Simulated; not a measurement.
# ThSb: pressure against volume, part 2 of 2

Aim: scale the cell of ThSb up and down at fixed shape and fractional positions, and get the equilibrium volume and bulk modulus with LAPW, PAW and all-electron datasets made for the crystal.

DFT PBE; a database cell (COD). «Crystal datasets» are all-electron PAW datasets made for this crystal.

### Step 7. Volume × 1.02, LAPW

input.yaml reads:

```yaml
crystal:
  lattice:
    - [0.0, 3.1799211395, 3.1799211395]
    - [3.1799211395, 0.0, 3.1799211395]
    - [3.1799211395, 3.1799211395, 0.0]
  atoms:
    - { symbol: Th, position: [0.0, 0.0, 0.0] }
    - { symbol: Sb, position: [0.5, 0.5, 0.5] }
kpoints:
  mp_grid: { grid: [9, 9, 9] }
scf:
  occupations: { method: fermi_dirac, width: 0.05 }
hamiltonian:
  xc: pbe
  pseudopotentials: { kind: all_electron, lapw: { basis_error: 0.0005 } }
output:
  forces: true
  stress: true
  eigenvalues: true
```

What it wrote, shortened:

```text
LAPW: plane waves up to 7.061 Å⁻¹, error target 5.0e-4 eV per atom; small_component_spin mean_spin; Sb in spheres of 1.610 Å, 23 of its electrons in bands, Dirac shells []; Th in spheres of 1.570 Å, 30 of its electrons in bands, Dirac shells []
[...]
Pseudopotentials: kind: all_electron
Pseudopotential: Th, LAPW, valence charge 30, Koelling and Harmon's equation, gaussian nucleus
Pseudopotential: Sb, LAPW, valence charge 23, Koelling and Harmon's equation, gaussian nucleus
Functional definition: PBE
[...]
Crystal: 2 atoms, lattice volume = 64.310 Å³
Basis set: ecut = 189.9587232779902 eV, 387 PW (Γ), exchange–correlation at level 2
Bands: 32, of which v1, the nominal top of the filled ones, is band 27 counted from 1 (26 counted from 0)
Symmetry: 48 space group operations
Space group: Fm-3m (ITA 225), of the structure as read, at distance tolerance 4.0e-5 Å
k-points: 35 of 729
[...]
SCF iter   1: F=—  HF=-895672.852437 eV  |F-HF|=—  |Δ(HF+E_count)|=         —  Δρ=1.42e-2  dr2=2.63e-1  ethr=4.96e-4  ⟨swp⟩=2.8  Hψ=7323  notcnv=0
[...]
the basis was enlarged: its passes take 177.1 KiB over the memory plan, 1 of 1 planned eigensolver slots
[...]
SCF iter   9: F=-895672.810595 eV  HF=-895672.810595 eV  |F-HF|=6.93e-8  |Δ(HF+E_count)|=   2.15e-7  Δρ=1.03e-5  dr2=3.97e-8  ethr=1.05e-9  ⟨swp⟩=3.0  Hψ=3557  notcnv=0
[...]
SCF converged after 9 iterations
Free energy (F): -895672.810595 eV
[...]
E sigma→0 (E₀):  -895672.805123 eV
Entropy (-TS):   -0.010945 eV (-5.473 meV/atom)
Fermi energy:    16.647120 eV
[...]
--- Forces (eV/Å), atoms counted from 1 ---
  atom   1  Th     0.00000000    -0.00000000    -0.00000000
  atom   2  Sb     0.00000000    -0.00000000     0.00000000
[...]
--- Stress (GPa, compression-positive) ---
        0.438486      -0.000000       0.000000
       -0.000000       0.438486       0.000000
        0.000000       0.000000       0.438486
  P = ⅓ Tr σ = 0.4385 GPa (4.385 kbar)
--- Band table (eV; the first three rows and the last of 35) ---
[...]
```

It took 14 s on 1 thread, shared host.

This run gives: pressure 0.44 GPa; no gap.

### Step 8. Volume × 1.02, PAW

Changes to input.yaml since step 7:

```diff
@@ -14,3 +14,3 @@
   xc: pbe
-  pseudopotentials: { kind: all_electron, lapw: { basis_error: 0.0005 } }
+  pseudopotentials: { kind: paw }
 output:
@@ -19 +19,2 @@
   eigenvalues: true
+  efg: { contact_densities: true }
```

What it wrote, shortened:

```text
Sb, Th: output.efg is read without spin–orbit coupling, which moves field gradients at and beside such atoms by some per cent and up to a factor of two; PAW files take it under magnetization.noncollinear and magnetization.spin_orbit
[...]
[... 4 set-up lines as earlier in the session ...]
[...]
Crystal: 2 atoms, lattice volume = 64.310 Å³
Basis set: ecut = 420 eV, 1243 PW (Γ), exchange–correlation on 64×64×64 points (8 copies of the dense FFT grid, shifted against one another)
Bands: 18, of which v1, the nominal top of the filled ones, is band 14 counted from 1 (13 counted from 0)
[... 2 set-up lines as earlier in the session ...]
k-points: 35 of 729
[...]
  atom   1  Th    -0.00000000     0.00000000    -0.00000000
  atom   2  Sb     0.00000000    -0.00000000    -0.00000000
[...]
--- Stress (GPa, compression-positive) ---
        0.400268       0.000000       0.000000
        0.000000       0.400268       0.000000
       -0.000000      -0.000000       0.400268
  P = ⅓ Tr σ = 0.4003 GPa (4.003 kbar)
--- PAW observables at the nuclei: V_zz in 10²¹ V/m², potentials from the cell's mean, atoms counted from 1 ---
  atom   1  Th V_zz =    +0.000000   η = 0.0000   by run symmetry: forbidden
            electrostatic potential = -20417.129887 V   contact ρ = 31074632.431421 e/Å³
  atom   2  Sb V_zz =    +0.000000   η = 0.0000   by run symmetry: forbidden
            electrostatic potential = -8414.558013 V   contact ρ = 1350052.288807 e/Å³
--- Band table (eV; the first three rows and the last of 35) ---
  k-point 0: bands = ["-27.5354", "-15.9049", "-15.9049", "-15.8615", "-15.8615", "-15.8615", "-5.3401", "-5.3401", "-5.3401", "2.3251", "11.5324", "11.5324", "11.5324", "12.7197", "12.7197", "12.7197", "13.6028", "13.6028"]
[...]
```

Wall time 5.1 s (1 thread, shared host).

Read from it: pressure 0.40 GPa; no gap.

### Step 9. Volume × 1.04, LAPW

input.yaml reads:

```yaml
crystal:
  lattice:
    - [0.0, 3.2005705567, 3.2005705567]
    - [3.2005705567, 0.0, 3.2005705567]
    - [3.2005705567, 3.2005705567, 0.0]
  atoms:
    - { symbol: Th, position: [0.0, 0.0, 0.0] }
    - { symbol: Sb, position: [0.5, 0.5, 0.5] }
kpoints:
  mp_grid: { grid: [9, 9, 9] }
scf:
  occupations: { method: fermi_dirac, width: 0.05 }
hamiltonian:
  xc: pbe
  pseudopotentials: { kind: all_electron, lapw: { basis_error: 0.0005 } }
output:
  forces: true
  stress: true
  eigenvalues: true
```

What it wrote, shortened:

```text
LAPW: plane waves up to 7.001 Å⁻¹, error target 5.0e-4 eV per atom; small_component_spin mean_spin; Sb in spheres of 1.620 Å, 23 of its electrons in bands, Dirac shells []; Th in spheres of 1.580 Å, 30 of its electrons in bands, Dirac shells []
[...]
[... 4 set-up lines as earlier in the session ...]
[...]
Crystal: 2 atoms, lattice volume = 65.571 Å³
Basis set: ecut = 186.72892744578968 eV, 339 PW (Γ), exchange–correlation at level 2
Bands: 32, of which v1, the nominal top of the filled ones, is band 27 counted from 1 (26 counted from 0)
[... 2 set-up lines as earlier in the session ...]
k-points: 35 of 729
[...]
SCF iter   1: F=—  HF=-895672.851761 eV  |F-HF|=—  |Δ(HF+E_count)|=         —  Δρ=1.43e-2  dr2=2.81e-1  ethr=5.31e-4  ⟨swp⟩=2.7  Hψ=7240  notcnv=0
[...]
the basis was enlarged: its passes take 169.3 KiB over the memory plan, 1 of 1 planned eigensolver slots
[...]
SCF iter   9: F=-895672.807989 eV  HF=-895672.807989 eV  |F-HF|=7.97e-8  |Δ(HF+E_count)|=   3.42e-7  Δρ=1.03e-5  dr2=3.88e-8  ethr=9.42e-10  ⟨swp⟩=3.0  Hψ=3565  notcnv=0
[...]
SCF converged after 9 iterations
Free energy (F): -895672.807989 eV
[...]
E sigma→0 (E₀):  -895672.802410 eV
Entropy (-TS):   -0.011158 eV (-5.579 meV/atom)
Fermi energy:    16.294788 eV
[...]
--- Forces (eV/Å), atoms counted from 1 ---
  atom   1  Th     0.00000000    -0.00000000     0.00000000
  atom   2  Sb    -0.00000000     0.00000000     0.00000000
[...]
--- Stress (GPa, compression-positive) ---
       -1.075771       0.000000      -0.000000
        0.000000      -1.075771       0.000000
       -0.000000       0.000000      -1.075771
  P = ⅓ Tr σ = -1.0758 GPa (-10.758 kbar)
--- Band table (eV; the first three rows and the last of 35) ---
[...]
```

Run time: 13 s. Hardware: 1 thread, shared host.

This run gives: pressure -1.08 GPa; no gap.

### Step 10. Volume × 1.04, PAW

Changes to input.yaml since step 9:

```diff
@@ -14,3 +14,3 @@
   xc: pbe
-  pseudopotentials: { kind: all_electron, lapw: { basis_error: 0.0005 } }
+  pseudopotentials: { kind: paw }
 output:
@@ -19 +19,2 @@
   eigenvalues: true
+  efg: { contact_densities: true }
```

What it wrote, shortened:

```text
Sb, Th: output.efg is read without spin–orbit coupling, which moves field gradients at and beside such atoms by some per cent and up to a factor of two; PAW files take it under magnetization.noncollinear and magnetization.spin_orbit
[...]
[... 4 set-up lines as earlier in the session ...]
[...]
Crystal: 2 atoms, lattice volume = 65.571 Å³
Basis set: ecut = 420 eV, 1243 PW (Γ), exchange–correlation on 64×64×64 points (8 copies of the dense FFT grid, shifted against one another)
Bands: 18, of which v1, the nominal top of the filled ones, is band 14 counted from 1 (13 counted from 0)
[... 2 set-up lines as earlier in the session ...]
k-points: 35 of 729
[...]
  atom   1  Th    -0.00000000     0.00000000     0.00000000
  atom   2  Sb     0.00000000     0.00000000     0.00000000
[...]
--- Stress (GPa, compression-positive) ---
       -1.111178      -0.000000       0.000000
       -0.000000      -1.111178       0.000000
       -0.000000       0.000000      -1.111178
  P = ⅓ Tr σ = -1.1112 GPa (-11.112 kbar)
--- PAW observables at the nuclei: V_zz in 10²¹ V/m², potentials from the cell's mean, atoms counted from 1 ---
  atom   1  Th V_zz =    -0.000000   η = 0.0000   by run symmetry: forbidden
            electrostatic potential = -20416.677551 V   contact ρ = 31074629.776288 e/Å³
  atom   2  Sb V_zz =    -0.000000   η = 0.0000   by run symmetry: forbidden
            electrostatic potential = -8414.182820 V   contact ρ = 1350052.392840 e/Å³
--- Band table (eV; the first three rows and the last of 35) ---
  k-point 0: bands = ["-27.8820", "-16.1828", "-16.1828", "-16.1417", "-16.1417", "-16.1417", "-5.6767", "-5.6767", "-5.6767", "2.1076", "11.2524", "11.2524", "11.2524", "12.4472", "12.4472", "12.4472", "13.2962", "13.2962"]
[...]
```

It took 5.1 s on 1 thread, shared host.

Result: pressure -1.11 GPa; no gap.

### Step 11. Volume × 1.04, crystal datasets

Changes to input.yaml since step 10:

```diff
@@ -14,3 +14,3 @@
   xc: pbe
-  pseudopotentials: { kind: paw }
+  pseudopotentials: { kind: all_electron, datasets: crystal }
 output:
```

What it wrote, shortened:

```text
[...]
Sb, Th: output.efg is read without spin–orbit coupling, which moves field gradients at and beside such atoms by some per cent and up to a factor of two; PAW files take it under magnetization.noncollinear and magnetization.spin_orbit
[...]
[... 4 set-up lines as earlier in the session ...]
[...]
Crystal: 2 atoms, lattice volume = 65.571 Å³
Basis set: ecut = 280 eV, 725 PW (Γ), exchange–correlation on 50×50×50 points (8 copies of the dense FFT grid, shifted against one another)
Bands: 18, of which v1, the nominal top of the filled ones, is band 14 counted from 1 (13 counted from 0)
[...]
  atom   1  Th    -0.00000000     0.00000000    -0.00000000
  atom   2  Sb    -0.00000000     0.00000000     0.00000000
[...]
--- Stress (GPa, compression-positive) ---
       -1.077109      -0.000000       0.000000
       -0.000000      -1.077109       0.000000
        0.000000       0.000000      -1.077109
  P = ⅓ Tr σ = -1.0771 GPa (-10.771 kbar)
--- PAW observables at the nuclei: V_zz in 10²¹ V/m², potentials from the cell's mean, atoms counted from 1 ---
  atom   1  Th V_zz =    +0.000000   η = 0.0000   by run symmetry: forbidden
            electrostatic potential = -20416.850444 V   contact ρ = 31047093.063715 e/Å³
  atom   2  Sb V_zz =    +0.000000   η = 0.0000   by run symmetry: forbidden
            electrostatic potential = -8414.110233 V   contact ρ = 1349937.475019 e/Å³
--- Band table (eV; the first three rows and the last of 35) ---
  k-point 0: bands = ["-24.0162", "-12.3297", "-12.3297", "-12.2889", "-12.2889", "-12.2889", "-1.8154", "-1.8154", "-1.8154", "5.9665", "15.1128", "15.1128", "15.1128", "16.3055", "16.3055", "16.3055", "17.1543"]
[...]
```

It took 13 s on 1 thread, shared host.

Result: pressure -1.08 GPa; no gap.

### Step 12. Fits

The rows at scale 1 come from earlier runs of the unscaled cell with the same settings.

```
          method  volume (Å³/atom)  F above the lowest (meV/atom)  pressure (GPa)
            LAPW            30.264                           36.6            6.07
            LAPW            30.894                           16.9            3.99
            LAPW            31.525                            5.0            2.12
            LAPW            32.155                            0.0            0.44
            LAPW            32.786                            1.3           -1.08
             PAW            30.264                           36.2            6.03
             PAW            30.894                           16.6            3.95
             PAW            31.525                            4.8            2.08
             PAW            32.155                            0.0            0.40
             PAW            32.786                            1.5           -1.11
crystal datasets            30.264                              –            6.07
crystal datasets            31.525                              –            2.12
crystal datasets            32.786                              –           -1.08
```

### Step 13. Outcome

This closing draws on all 2 parts.

| quantity | value |
| --- | --- |
| equilibrium volume (LAPW) | 32.331 Å³/atom |
| bulk modulus (LAPW) | 79 GPa |
| its pressure derivative (LAPW) | 4.4 |
| equilibrium volume (PAW) | 32.316 Å³/atom |
| bulk modulus (PAW) | 79 GPa |
| its pressure derivative (PAW) | 4.4 |

**Reading.** By LAPW, the pressure vanishes at 32.33 Å³/atom (+2.6 % from the starting cell) and the bulk modulus there is 79 GPa (Birch-Murnaghan, third order). PAW's volume lies -0.05 % and its modulus less than 0.1 % from LAPW's. No thermal or zero-point expansion is included. Spin-orbit coupling is left out, though the cell holds Th; in elements this heavy it can shift bands and gaps by tenths of an eV.
